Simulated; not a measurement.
**Calculated ¹⁷O NMR of the central transition for KZnPO4**

Cell: an entry of the Crystallography Open Database (COD), ions relaxed with PBE at fixed cell.

Space group Pna2_1 (No. 33); a = 8.7305, b = 9.1651, c = 5.3539 Å.

```
site  Wyckoff  site symmetry       x       y       z
   K       4a              1  0.0040  0.2246  0.0262
  Zn       4a              1  0.3113  0.0898  0.5187
   P       4a              1  0.2100  0.4257  0.5234
 O13       4a              1  0.2785  0.2886  0.3939
 O17       4a              1  0.7193  0.5536  0.2901
 O21       4a              1  0.0352  0.4090  0.5475
 O25       4a              1  0.7462  0.4373  0.8647
```

One atom of each set is listed.

Method: Kohn–Sham DFT, PBE, plane waves and PAW, scalar-relativistic, 420 eV cutoff, Γ-centred 3×3×4 k-points, Fermi–Dirac smearing 0.02 eV.

¹⁷O has I = 5/2 and Q = -25.58 mb (Pyykkö 2018); at 21.1 T its Larmor frequency is ν₀ = 121.8 MHz. Only the quadrupole interaction is simulated: positions count from each site's isotropic chemical shift, and J coupling is left out, as are shift anisotropy and dipolar coupling, which fast spinning averages.

Task: What does the ¹⁷O spectrum (fast magic-angle spinning) show for each site?

Result: 

```tsv
site	first shell	C_Q (MHz)	η	P_Q (MHz)	δ_QIS (ppm)	breadth (kHz)
O13	1 P at 1.55 Å, 1 Zn at 1.96 Å, angle 131°; also 2 K at 2.79–3.16 Å	-6.10	0.39	6.25	-15.8	4.45
O17	1 P at 1.57 Å, 1 Zn at 1.97 Å, angle 119°; also 1 K at 2.80 Å	-5.77	0.54	6.04	-14.7	4.17
O21	1 P at 1.54 Å, 1 Zn at 1.96 Å, angle 169°; also 2 K at 3.08–3.27 Å	-6.88	0.07	6.89	-19.2	5.12
O25	1 P at 1.56 Å, 1 Zn at 1.95 Å, angle 123°; also 2 K at 2.72–3.10 Å	-5.87	0.46	6.07	-14.9	4.21
```

δ_QIS = −(ν_Q²/30ν₀²)[I(I+1) − 3/4](1 + η²/3) × 10⁶ ppm with ν_Q = 3|C_Q|/[2I(2I−1)]; it falls as 1/B₀² in ppm, and the breadth as 1/B₀ in kHz.

At O13 V_zz points along the shorter of its two bonds, to P (within 12°). At O21 V_zz points along the line of its two bonds (within 3°).

Run time: the run behind this (28 atoms in its input) needed 8.4 min (wall time) on one thread of Arm Neoverse V2. Launch command: `dft run input.yaml --threads 1 --pin off --max-ram 3072MiB --backend cpu --events-out ev --progress --plain --runs-dir out`. The host was shared, and the program was a development build.
